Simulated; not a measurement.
A relaxation computed with an electronic-structure code, from input to last step.

```yaml
crystal:
  lattice:
    - [5.7269069289, 0.0, 0.0]
    - [0.0, 3.7186000756, 0.0]
    - [0.0, 0.0, 6.6748331359]
  atoms:
    - { symbol: Co, position: [0.8595041058, 0.25, 0.0697506582] }
    - { symbol: Co, position: [0.3595041058, 0.25, 0.4302493418] }
    - { symbol: Co, position: [0.1404958942, 0.75, 0.9302493418] }
    - { symbol: Co, position: [0.6404958942, 0.75, 0.5697506582] }
    - { symbol: P, position: [0.2323478901, 0.25, 0.1211216424] }
    - { symbol: P, position: [0.7323478901, 0.25, 0.3788783576] }
    - { symbol: P, position: [0.7676521099, 0.75, 0.8788783576] }
    - { symbol: P, position: [0.2676521099, 0.75, 0.6211216424] }
    - { symbol: W, position: [0.9675556705, 0.25, 0.6684961885] }
    - { symbol: W, position: [0.4675556705, 0.25, 0.8315038115] }
    - { symbol: W, position: [0.0324443295, 0.75, 0.3315038115] }
    - { symbol: W, position: [0.5324443295, 0.75, 0.1684961885] }
basis:
  ecutwfc: 420
kpoints:
  mp_grid: { grid: [6, 10, 6] }
hamiltonian:
  xc: pbe
scf:
  occupations: { method: gaussian, width: 0.1 }
output:
  forces: true
  stress: true
  eigenvalues: true
relax:
  adjacent_minimum: "off"
  f_tol: 0.01
  max_steps: 30
  cell: { stress_tol: 0.1, fix: [volume] }
```

```bash
dft run input.yaml --threads 2 --pin off --max-ram 5120MiB --backend cpu --events-out ev --progress --plain --runs-dir out
```

All numbers below come from an electronic-structure code, DFT PBE, scalar-relativistic, plane waves, PAW.

The volume is held at 0.97 times that of the relaxed cell.

Of 5 frames 4 are shown, positions in Å and forces in eV/Å; the SCF threshold varies from step to step. Steps run on the plane waves of an earlier cell, with a Pulay correction in the pressure. The basis is chosen afresh for the last frame, the zero of the energies, and at times for earlier ones too; energy and pressure step there, also at an unchanged geometry. Spin polarisation was left out; whether the Co atoms would carry moments isn't shown by this run.

```xyz
12
Lattice="5.7269 0.0000 0.0000 0.0000 3.7186 0.0000 0.0000 0.0000 6.6748" Properties=species:S:1:pos:R:3:forces:R:3 pbc="T T T" step=1 free_energy_over_end_meV_per_atom=0.44 pressure_GPa=9.25
Co    4.9223    0.9296    0.4656   -0.0320    0.0000   -0.0867
Co    2.0588    0.9296    2.8718   -0.0320    0.0000    0.0867
Co    0.8046    2.7889    6.2093    0.0320    0.0000    0.0867
Co    3.6681    2.7889    3.8030    0.0320    0.0000   -0.0867
P     1.3306    0.9296    0.8085   -0.0331    0.0000    0.0326
P     4.1941    0.9296    2.5290   -0.0331    0.0000   -0.0326
P     4.3963    2.7889    5.8664    0.0331    0.0000   -0.0326
P     1.5328    2.7889    4.1459    0.0331    0.0000    0.0326
W     5.5411    0.9296    4.4621    0.0718    0.0000    0.1556
W     2.6776    0.9296    5.5501    0.0718    0.0000   -0.1556
W     0.1858    2.7889    2.2127   -0.0718    0.0000   -0.1556
W     3.0493    2.7889    1.1247   -0.0718    0.0000    0.1556
12
Lattice="5.7245 0.0000 0.0000 0.0000 3.7184 0.0000 0.0000 0.0000 6.6780" Properties=species:S:1:pos:R:3:forces:R:3 pbc="T T T" step=2 free_energy_over_end_meV_per_atom=0.11 pressure_GPa=8.98
Co    4.9180    0.9296    0.4636   -0.0309    0.0000   -0.0586
Co    2.0558    0.9296    2.8754   -0.0309    0.0000    0.0586
Co    0.8064    2.7888    6.2144    0.0309    0.0000    0.0586
Co    3.6687    2.7888    3.8026    0.0309    0.0000   -0.0586
P     1.3304    0.9296    0.8084    0.0067    0.0000   -0.0271
P     4.1927    0.9296    2.5306    0.0067    0.0000    0.0271
P     4.3940    2.7888    5.8696   -0.0067    0.0000    0.0271
P     1.5318    2.7888    4.1474   -0.0067    0.0000   -0.0271
W     5.5419    0.9296    4.4733    0.0244    0.0000   -0.0259
W     2.6797    0.9296    5.5437    0.0244    0.0000    0.0259
W     0.1826    2.7888    2.2047   -0.0244    0.0000    0.0259
W     3.0448    2.7888    1.1343   -0.0244    0.0000   -0.0259
12
Lattice="5.7279 0.0000 0.0000 0.0000 3.7138 0.0000 0.0000 0.0000 6.6822" Properties=species:S:1:pos:R:3:forces:R:3 pbc="T T T" step=3 free_energy_over_end_meV_per_atom=0.02 pressure_GPa=8.91
Co    4.9197    0.9285    0.4616   -0.0179    0.0000   -0.0173
Co    2.0558    0.9285    2.8795   -0.0179    0.0000    0.0173
Co    0.8082    2.7854    6.2206    0.0179    0.0000    0.0173
Co    3.6721    2.7854    3.8027    0.0179    0.0000   -0.0173
P     1.3307    0.9285    0.8092   -0.0063    0.0000   -0.0204
P     4.1947    0.9285    2.5319   -0.0063    0.0000    0.0204
P     4.3972    2.7854    5.8730    0.0063    0.0000    0.0204
P     1.5332    2.7854    4.1503    0.0063    0.0000   -0.0204
W     5.5470    0.9285    4.4748   -0.0035    0.0000   -0.0065
W     2.6830    0.9285    5.5485   -0.0035    0.0000    0.0065
W     0.1809    2.7854    2.2074    0.0035    0.0000    0.0065
W     3.0449    2.7854    1.1337    0.0035    0.0000   -0.0065
12
Lattice="5.7313 0.0000 0.0000 0.0000 3.7110 0.0000 0.0000 0.0000 6.6833" Properties=species:S:1:pos:R:3:forces:R:3 pbc="T T T" step=5 free_energy_over_end_meV_per_atom=0.00 pressure_GPa=8.88
Co    4.9214    0.9278    0.4609   -0.0083    0.0000    0.0013
Co    2.0557    0.9278    2.8808   -0.0083    0.0000   -0.0013
Co    0.8099    2.7833    6.2224    0.0083    0.0000   -0.0013
Co    3.6756    2.7833    3.8026    0.0083    0.0000    0.0013
P     1.3305    0.9278    0.8083   -0.0069    0.0000   -0.0036
P     4.1961    0.9278    2.5334   -0.0069    0.0000    0.0036
P     4.4008    2.7833    5.8751    0.0069    0.0000    0.0036
P     1.5352    2.7833    4.1499    0.0069    0.0000   -0.0036
W     5.5505    0.9278    4.4752   -0.0029    0.0000   -0.0002
W     2.6849    0.9278    5.5498   -0.0029    0.0000    0.0002
W     0.1808    2.7833    2.2081    0.0029    0.0000    0.0002
W     3.0464    2.7833    1.1335    0.0029    0.0000   -0.0002
```

Time: 2.9 min on 2 threads of Arm Neoverse V2, with other jobs on the host, peak memory 1.1 GiB.

Spin–orbit coupling is left out, which can shift energies with elements as heavy as these.